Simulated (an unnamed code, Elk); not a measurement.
Files that Elk wrote for Ca, in atomic units. Computed with Elk 11.2.3 with local patches, DFT, PBE, all-electron APW+lo, Dirac cores, scalar-relativistic bands.

```
CELL_PARAMETERS angstrom
-2.24000 2.24000 2.24000
2.24000 -2.24000 2.24000
2.24000 2.24000 -2.24000
ATOMIC_POSITIONS crystal
Ca 0.00000 0.00000 0.00000
```

Structure: COD 9011034, as refined from experiment and not relaxed. It was measured hot, at 740 K.

The runs use a Γ-centred 9×9×9 k mesh, Fermi–Dirac smearing of 0.0816 eV, R·Kmax = 8 on the mean sphere radius, lmax = 10, no spin polarisation; local orbitals for empty d or f shells were added to the species files; the unnamed code's LAPW agrees with Elk's plain run of this crystal in finding no gap (where the two part, Elk's levels and gaps are left out).

EVALCORE.OUT

```
Species :    1 (Ca), atom :    1
 n =  1, l =  0, k =  1 :   -144.8339473    
 n =  2, l =  0, k =  1 :   -14.93517057    
 n =  2, l =  1, k =  1 :   -12.09956002    
 n =  2, l =  1, k =  2 :   -11.96403893
```

LINENGY.OUT

```
Species : 1 (Ca), atom : 1
 APW functions :
  l = 0, energy derivative = 0 :   0.1500000000    
  l = 1, energy derivative = 0 :   0.1500000000    
  l = 2, energy derivative = 0 :   0.1500000000    
  l = 3, energy derivative = 0 :   0.1500000000    
  l = 4, energy derivative = 0 :   0.1500000000    
  l = 5, energy derivative = 0 :   0.1500000000    
  l = 6, energy derivative = 0 :   0.1500000000    
  l = 7, energy derivative = 0 :   0.1500000000    
  l = 8, energy derivative = 0 :   0.1500000000    
  l = 9, energy derivative = 0 :   0.1500000000    
  l = 10, energy derivative = 0 :   0.1500000000    
 local-orbital functions :
  l.o. = 1, l = 0, energy derivative = 0 :   0.1500000000    
  l.o. = 1, l = 0, energy derivative = 1 :   0.1500000000    
  l.o. = 2, l = 1, energy derivative = 0 :   0.1500000000    
  l.o. = 2, l = 1, energy derivative = 1 :   0.1500000000    
  l.o. = 3, l = 0, energy derivative = 0 :   0.1500000000    
  l.o. = 3, l = 0, energy derivative = 0 :   -1.443231037    
  l.o. = 4, l = 1, energy derivative = 0 :   0.1500000000    
  l.o. = 4, l = 1, energy derivative = 0 :  -0.7327219111    
  l.o. = 5, l = 2, energy derivative = 0 :   0.3000000000    
  l.o. = 5, l = 2, energy derivative = 1 :   0.3000000000    
  l.o. = 6, l = 2, energy derivative = 0 :   0.3000000000    
  l.o. = 6, l = 2, energy derivative = 1 :   0.3000000000    
  l.o. = 6, l = 2, energy derivative = 2 :   0.3000000000
```

Task: The reference level, the Fermi level, lies at 0.10562 Ha. How far below it, in eV, is the 2p3/2 level of the first atom?

Result: 328.43 eV.

Wall time: unnamed code, 3.6 s on one thread (processor not recorded). Time covers all that its run computed. Some hosts were shared, so times are rough. The unnamed code was a development build.
